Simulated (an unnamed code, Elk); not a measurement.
## Density of states of CsH

```
Cs H
1.0
     0.00000    3.18800    3.18800
     3.18800    0.00000    3.18800
     3.18800    3.18800    0.00000
Cs H
1 1
Direct
  0.00000 0.00000 0.00000
  0.50000 0.50000 0.50000
```

The conventional cell has a = 6.376 Å, b = 6.376 Å, c = 6.376 Å, α = 90.00°, β = 90.00°, γ = 90.00°. Cs (atom 1) is surrounded by 6 H at 3.19 Å. H (atom 2) is surrounded by 6 Cs at 3.19 Å.

The cell is COD entry 9008622, as deposited and not checked against the literature; nothing was relaxed.

Spin–orbit coupling is left out, though it moves levels of the heavy atoms by tenths of an eV or more.

Method: DFT, PBE, all-electron APW+lo, Dirac cores, scalar-relativistic bands in Elk 11.2.3 with local patches.

The runs use a Γ-centred 8×8×8 k mesh, Fermi–Dirac smearing of 0.0272 eV, R·Kmax = 8 on the mean sphere radius, lmax = 10, no spin polarisation; Elk's stock basis has no local orbital for empty d or f shells, so empty levels can lie too high; the unnamed code's LAPW agrees with Elk's plain run of this crystal within 0.15 eV in the gap (where the two part, Elk's levels and gaps are left out).

(1) Which of the resolved shells contributes most in the top eV of the valence band?

(2) Tabulate the density of states.

Results:

(1) H s, with 35 % of all states there; Cs p follows with 5 %.

(2) States per eV and cell, averaged over 0.6 eV, from -2.1 to 3.5 eV, with energies (bin centres) from the valence-band top; empty bins are left out. The partial columns, the largest 5 alone, are parts inside the muffin-tin spheres by angular momentum, or the part between the spheres (interstitial), summed over atoms of an element.
| E (eV) | total | interstitial | H s | Cs d | Cs p | Cs s |
| --- | --- | --- | --- | --- | --- | --- |
| -1.9 | 0.01 | 0.00 | 0.00 | 0.00 | 0.00 | 0.00 |
| -1.3 | 0.30 | 0.18 | 0.09 | 0.00 | 0.01 | 0.01 |
| -0.8 | 2.17 | 1.24 | 0.75 | 0.05 | 0.10 | 0.02 |
| -0.2 | 0.99 | 0.54 | 0.36 | 0.02 | 0.06 | 0.01 |
| 2.1 | 0.01 | 0.01 | 0.00 | 0.00 | 0.00 | 0.00 |
| 2.7 | 0.36 | 0.28 | 0.00 | 0.05 | 0.01 | 0.02 |
| 3.3 | 1.73 | 1.32 | 0.02 | 0.30 | 0.04 | 0.05 |

Wall-clock times with 2 atoms in the input: unnamed code, 8.9 s on one thread of Arm Neoverse V1. The unnamed code was a development build.
